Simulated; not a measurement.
TaRu, 2 atoms in the cell. Symmetry: Cmmm, No. 65, orthorhombic system. The conventional cell has a = 3.308 Å, b = 4.683 Å, c = 4.162 Å, α = 90.00°, β = 90.00°, γ = 90.00°. Ta (site symmetry mmm) is surrounded by 4 Ru at 2.66 Å and 4 Ta at 2.87 Å. Ru (site symmetry mmm) has 4 Ta at 2.66 Å and 4 Ru at 2.87 Å as nearest neighbours. The cell comes from a database or a generator and needn't be the stable form of this composition.

| Property | Result |
| --- | --- |
| Program | unnamed code |
| Task | single point |
| Functional | RPBE |
| Potentials or basis | all-electron LAPW, scalar-relativistic |
| Cutoff | 296 eV (chosen from the basis error) |
| Basis error allowed | 0.001 eV/atom |
| k mesh | 10 × 10 × 7 |
| Occupations | gaussian, width 0.05 eV |
| Spin | no spin polarisation |

Potentials or basis: all-electron LAPW, scalar-relativistic.

Command:

```console
$ dft run input.yaml --threads 1 --pin off --max-ram 3072MiB --backend cpu --events-out ev --progress --plain --runs-dir out
```

Hardware: 1 thread of Arm Neoverse V2, on a shared host.

Question: Estimate the wall time of this run.

Answer: It took 54 s on 1 thread of Arm Neoverse V2, on a shared host, peak memory 0.66 GiB. Counts: scf iterations 13, plane waves 361, k points 124, bands 45.
